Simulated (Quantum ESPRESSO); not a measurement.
# Al (P-1) in Quantum ESPRESSO: reference runs

Aim: a first look at Al with PBE, on the cell as given.

All numbers are computed with Quantum ESPRESSO 7.5; they aren't measurements. Logs are shortened: lines on timing, memory, paths and dates and some standing lists are left out, and cuts for length are marked.

## 1. Starting point

The typed cell holds 2 atoms: a = 3.182 Å, b = 3.182 Å, c = 3.182 Å, α = 90.00°, β = 90.00°, γ = 90.00°.

This isn't the form of Al at room conditions, which is fcc.

## 2. Single point, PBE

Contents of pw.in:

```
&CONTROL
  calculation = 'scf'
  prefix = 'pwscf'
  outdir = './tmp'
  pseudo_dir = './pseudo'
  tprnfor = .true.
  tstress = .true.
  disk_io = 'nowf'
/
&SYSTEM
  ibrav = 0
  nat = 2
  ntyp = 1
  ecutwfc = 55
  ecutrho = 440
  nbnd = 8
  occupations = 'smearing'
  smearing = 'fd'
  degauss = 0.00367493
/
&ELECTRONS
  conv_thr = 4d-10
  electron_maxstep = 120
  mixing_beta = 0.5
/
ATOMIC_SPECIES
Al    26.9815 Al.pbe-n-kjpaw_psl.1.0.0.UPF
CELL_PARAMETERS angstrom
   0.0000000000   -3.1824373800    0.0000000000
  -3.1824373800    0.0000000000    0.0000000000
   0.0000000000    0.0000000000   -3.1824373800
ATOMIC_POSITIONS crystal
Al     0.6754911700    0.5651724500    0.5358184800
Al     0.8245088300    0.9348275500    0.9641815200
K_POINTS automatic
8 8 8 0 0 0
```

Potentials or basis: SSSP 1.3 efficiency PBE.

The run is started by

```bash
OMP_NUM_THREADS=1 pw.x -in pw.in > pw.out
```

pw.out:

```text
This program is part of the open-source Quantum ESPRESSO suite
     for quantum simulation of materials; please cite
         "P. Giannozzi et al., J. Phys.:Condens. Matter 21 395502 (2009);
         "P. Giannozzi et al., J. Phys.:Condens. Matter 29 465901 (2017);
         "P. Giannozzi et al., J. Chem. Phys. 152 154105 (2020);
     in publications or presentations arising from this work. More details at

     file Al.pbe-n-kjpaw_psl.1.0.0.UPF: wavefunction(s)  3S 3P renormalized
     Message from routine setup:
     using ibrav=0 with symmetry is DISCOURAGED, use correct ibrav instead

     G-vector sticks info
     --------------------
     sticks:   dense  smooth     PW     G-vecs:    dense   smooth      PW
     Sum        1265     633    193                33881    11981    2103

     Using Slab Decomposition

     bravais-lattice index     =            0
     lattice parameter (alat)  =       6.0139  a.u.
     unit-cell volume          =     217.5085 (a.u.)^3
     number of atoms/cell      =            2
     number of atomic types    =            1
     number of electrons       =         6.00
     number of Kohn-Sham states=            8
     kinetic-energy cutoff     =      55.0000  Ry
     charge density cutoff     =     440.0000  Ry
     scf convergence threshold =      4.0E-10
     mixing beta               =       0.5000
     number of iterations used =            8  plain     mixing
     Exchange-correlation= SLA  PW   PBX  PBC
                           (   1   4   3   4   0   0   0)

     celldm(1)=   6.013935  celldm(2)=   0.000000  celldm(3)=   0.000000
     celldm(4)=   0.000000  celldm(5)=   0.000000  celldm(6)=   0.000000

     crystal axes: (cart. coord. in units of alat)
               a(1) = (   0.000000  -1.000000   0.000000 )
               a(2) = (  -1.000000   0.000000   0.000000 )
               a(3) = (   0.000000   0.000000  -1.000000 )

     reciprocal axes: (cart. coord. in units 2 pi/alat)
               b(1) = ( -0.000000 -1.000000 -0.000000 )
               b(2) = ( -1.000000 -0.000000 -0.000000 )
               b(3) = ( -0.000000 -0.000000 -1.000000 )

     PseudoPot. # 1 for Al read from file:
     Al.pbe-n-kjpaw_psl.1.0.0.UPF
     Pseudo is Projector augmented-wave + core cor, Zval =  3.0
     Generated using "atomic" code by A. Dal Corso  v.5.1
     Shape of augmentation charge: PSQ
     Using radial grid of 1135 points,  6 beta functions with:
                l(1) =   0
                l(2) =   0
                l(3) =   1
                l(4) =   1
                l(5) =   2
                l(6) =   2
     Q(r) pseudized with 0 coefficients

     atomic species   valence    mass     pseudopotential
     Al                3.00    26.98150     Al( 1.00)

      2 Sym. Ops., with inversion, found ( 1 have fractional translation)

   Cartesian axes

     site n.     atom                  positions (alat units)
         1        Al     tau(   1) = (  -0.5651725  -0.6754912  -0.5358185  )
         2        Al     tau(   2) = (  -0.9348275  -0.8245088  -0.9641815  )

     number of k points=   260  Fermi-Dirac smearing, width (Ry)=  0.0037

     Number of k-points >= 100: set verbosity='high' to print them.

     Dense  grid:    33881 G-vectors     FFT dimensions: (  48,  48,  48)

     Smooth grid:    11981 G-vectors     FFT dimensions: (  30,  30,  30)

     Initial potential from superposition of free atoms

     starting charge       5.9954, renormalised to       6.0000
     Starting wfcs are    8 randomized atomic wfcs

     Self-consistent Calculation

     iteration #  1     ecut=    55.00 Ry     beta= 0.50
     Davidson diagonalization with overlap
     ethr =  1.00E-02,  avg # of iterations =  6.2

     Threshold (ethr) on eigenvalues was too large:
     Diagonalizing with lowered threshold

     Davidson diagonalization with overlap
     ethr =  8.91E-04,  avg # of iterations =  1.2

     total energy              =     -78.65240929 Ry
     estimated scf accuracy    <       0.05596298 Ry

     iteration #  2     ecut=    55.00 Ry     beta= 0.50
     Davidson diagonalization with overlap
     ethr =  9.33E-04,  avg # of iterations =  1.2

     total energy              =     -78.65714197 Ry
     estimated scf accuracy    <       0.00347446 Ry

     iteration #  3     ecut=    55.00 Ry     beta= 0.50
     Davidson diagonalization with overlap
     ethr =  5.79E-05,  avg # of iterations =  4.2

     total energy              =     -78.65744566 Ry
     estimated scf accuracy    <       0.00030838 Ry

     iteration #  4     ecut=    55.00 Ry     beta= 0.50
     Davidson diagonalization with overlap
     c_bands:  1 eigenvalues not converged
     ethr =  5.14E-06,  avg # of iterations =  4.5

     total energy              =     -78.65747992 Ry
     estimated scf accuracy    <       0.00000482 Ry

     iteration #  5     ecut=    55.00 Ry     beta= 0.50
     Davidson diagonalization with overlap
     ethr =  8.04E-08,  avg # of iterations =  2.6

     total energy              =     -78.65748222 Ry
     estimated scf accuracy    <       0.00000029 Ry

     iteration #  6     ecut=    55.00 Ry     beta= 0.50
     Davidson diagonalization with overlap
     ethr =  4.82E-09,  avg # of iterations =  2.0

     total energy              =     -78.65748229 Ry
     estimated scf accuracy    <       0.00000003 Ry

     iteration #  7     ecut=    55.00 Ry     beta= 0.50
     Davidson diagonalization with overlap
     ethr =  4.83E-10,  avg # of iterations =  2.2

     End of self-consistent calculation

     Number of k-points >= 100: set verbosity='high' to print the bands.

     the Fermi energy is     7.7904 ev

!    total energy              =     -78.65748230 Ry
     total all-electron energy =      -970.943045 Ry
     estimated scf accuracy    <          3.1E-10 Ry
     smearing contrib. (-TS)   =      -0.00068975 Ry
     internal energy E=F+TS    =     -78.65679255 Ry

     The total energy is F=E-TS. E is the sum of the following terms:
     one-electron contribution =       6.05076609 Ry
     hartree contribution      =       0.25691494 Ry
     xc contribution           =      -5.35987145 Ry
     ewald contribution        =     -10.11462875 Ry
     one-center paw contrib.   =     -69.48997338 Ry

     convergence has been achieved in   7 iterations

     Forces acting on atoms (cartesian axes, Ry/au):

     atom    1 type  1   force =     0.34088013    0.18595043    0.26174470
     atom    2 type  1   force =    -0.34088013   -0.18595043   -0.26174470

     Total force =     0.662249     Total SCF correction =     0.000003

     Computing stress (Cartesian axis) and pressure

          total   stress  (Ry/bohr**3)                   (kbar)     P=      511.14
   0.00435256   0.00153501   0.00214377          640.28      225.81      315.36
   0.00153501  -0.00001920   0.00115579          225.81       -2.82      170.02
   0.00214377   0.00115579   0.00609056          315.36      170.02      895.95

=------------------------------------------------------------------------------=
   JOB DONE.
=------------------------------------------------------------------------------=
```

It took 52 s on 1 thread of Intel Xeon Platinum 8259CL at 2.50GHz (Skylake/Cascade Lake), shared host; peak memory 0.2 GiB.

What came out:

```yaml
Free_energy: -1070.1896 eV
Pressure: 51.1 GPa
Largest_force: 12.040 eV/Å
Band_gap_on_the_k_mesh: none (metal or under the smearing width)
```

Forces in eV/Å, atoms in the order of the input:
```
Al   8.764  4.781  6.730
Al  -8.764 -4.781 -6.730
```

Levels at points of the mesh, in eV from the Fermi level:
| k point | band 1 | band 2 | band 3 | band 4 | band 5 | band 6 | band 7 | band 8 |
| --- | --- | --- | --- | --- | --- | --- | --- | --- |
| (0.00, 0.00, 0.00) | -11.32 | 1.35 | 1.79 | 2.00 | 2.18 | 3.50 | 5.07 | 12.29 |
| (0.00, 0.00, -0.50) | -8.10 | -7.38 | 4.11 | 4.69 | 5.16 | 5.36 | 6.06 | 6.15 |
| (0.00, -0.50, -0.50) | -5.33 | -4.83 | -3.67 | -2.99 | 7.12 | 8.15 | 8.91 | 9.63 |
| (-0.50, -0.50, -0.50) | -3.38 | -3.13 | -1.31 | -0.59 | -0.09 | 0.79 | 1.68 | 2.52 |
| (0.00, -0.50, 0.00) | -8.36 | -7.06 | 3.31 | 4.37 | 5.22 | 5.52 | 6.15 | 6.69 |
| (-0.50, 0.00, 0.00) | -9.07 | -5.95 | 2.87 | 3.35 | 3.39 | 7.10 | 7.51 | 7.68 |
| (-0.50, 0.00, 0.50) | -5.89 | -5.28 | -2.93 | -1.96 | 5.57 | 6.96 | 8.96 | 9.83 |
| (-0.50, 0.50, 0.00) | -6.12 | -4.98 | -3.23 | -1.54 | 4.62 | 7.20 | 9.19 | 9.75 |

Caveat: the pressure on the cell as given is tens of GPa; forces of over 1 eV/Å show positions far from the minimum, so gaps and moduli don't describe the material at rest.
